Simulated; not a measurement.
## Zr₂Cu: frozen-core PAW against all-electron methods

```xyz
3
Lattice="-1.6048 1.6048 5.5729 1.6048 -1.6048 5.5729 1.6048 1.6048 -5.5729" Properties=species:S:1:pos:R:3 pbc="T T T"
Zr    0.0000    0.0000    3.7896
Zr    0.0000    0.0000    7.3562
Cu    0.0000    0.0000    0.0000
```

Atom numbers follow the list: Zr1, Zr2, Cu3.

Conventional cell: a = 3.210 Å, b = 3.210 Å, c = 11.146 Å, α = 90.00°, β = 90.00°, γ = 90.00°. Zr (atom 1) is surrounded by 4 Cu at 2.89 Å and 8 Zr at 3.03 to 3.21 Å. Around Cu (atom 3) lie 8 Zr at 2.89 Å and 4 Cu at 3.21 Å.

The cell comes from COD entry 1524981, which wasn't checked; take it as a given geometry. The listed cell was then made from it by scaling, straining or moving an atom.

Spin polarisation is left out, and whether a magnetic state lies lower isn't shown here.

Methods: DFT, LDA, PAW with the program's default frozen-core files, scalar-relativistic; DFT, LDA, all-electron PAW with datasets made for the crystal, scalar-relativistic; DFT, LDA, all-electron LAPW, scalar-relativistic.

For PAW: a Γ-centred 14×14×14 k mesh, Fermi–Dirac smearing of 0.05 eV, cutoff 420 eV, no spin polarisation; the PAW files were made with PBE, and the program remakes their frozen cores for this functional. The crystal-made all-electron datasets (AE datasets) take a cutoff of 240 eV at this cell. LAPW targets a basis error of 1 meV/atom. The runs share mesh, smearing and spin set-up. Plane-wave (PAW) pressures include the program's estimate of the Pulay term.

Stress and pressure are positive in compression.

The change that made this cell: volume scaled by 0.99.

| quantity | PAW | AE datasets | LAPW |
| --- | --- | --- | --- |
| pressure (GPa) | -5.01 | -5.00 | -5.00 |
| stress xx (GPa) | -5.10 | -5.08 | -5.08 |
| stress zz (GPa) | -4.83 | -4.82 | -4.82 |
| force on Zr1, z (eV/Å) | 1.067 | 1.069 | 1.070 |

Cost: 3 timed runs behind this (inputs of 3 atoms) took 22 s to 3.3 min of wall time each, on one thread of Arm Neoverse V1. Launch command: `dft run input.yaml --threads 1 --pin off --max-ram 4096MiB --backend cpu --events-out ev --progress --plain --runs-dir out`. The hosts were shared with other jobs. The program was a development build.
